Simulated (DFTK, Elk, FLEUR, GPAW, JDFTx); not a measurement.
## LiCl: energy against volume and a worked fit

```
CELL_PARAMETERS angstrom
0.00000 2.56477 2.56477
2.56477 0.00000 2.56477
2.56477 2.56477 0.00000
ATOMIC_POSITIONS crystal
Cl 0.50000 0.50000 0.50000
Li 0.00000 0.00000 0.00000
```

The cell was scaled at fixed shape and fractions and run with GPAW, PAW data sets generated for this functional, cutoff 800 eV; PBEsol, k mesh 9 × 9 × 9 on the cell of 2 atoms, fermi-dirac occupations of 0.05 eV, no spin polarisation, no spin-orbit coupling. Energies are those that the program minimises, any entropy of the smearing included.

```tsv
V (Å³/atom)	energy over the lowest row (meV/atom)
15.8589	1.233
16.1963	0.000
16.5337	0.344
16.8712	2.099
17.2086	?
17.5460	9.261
17.8834	14.433
```

Task: Fit the third-order Birch-Murnaghan form, give V0, B0 and B′, and predict the energy left open.

Result: With y = (V0/V)^(2/3), E = E0 + (9 V0 B0/16) [(y - 1)³ B′ + (y - 1)² (6 - 4y)]. Least squares through the rows shown give V0 = 16.2869 Å³/atom, E0 = -0.053 meV, B0 = 34.96 GPa (1 eV/Å³ = 160.218 GPa) and B′ = 4.27, with a largest miss of 0.003 meV. At V = 17.2086 the form with these constants gives 5.113 meV; the run gave 5.114 meV an atom. Other set-ups at this level, from all their volumes (Å³/atom, GPa): DFTK, PseudoDojo SR PBEsol 0.4.1 standard (PBEsol): V0 16.225, B0 35.13; Elk, all-electron APW+lo, large basis: V0 16.228, B0 35.04; FLEUR, all-electron, FLAPW: V0 16.225, B0 35.06; JDFTx, PseudoDojo-SR-PBEsol-0.4.1-standard: V0 16.224, B0 35.12. Measured volume: 16.97 Å³/atom at 298.15 K (a printed reference work), so the fit lies -4.0 % from it. The runs are for a static lattice.

Wall-clock times with 2 atoms in the input: PBEsol equation of state in GPAW, 42 s on one thread of Intel Xeon 6975P-C (Granite Rapids). Each time covers all that its run computed. The hosts were shared with other jobs.
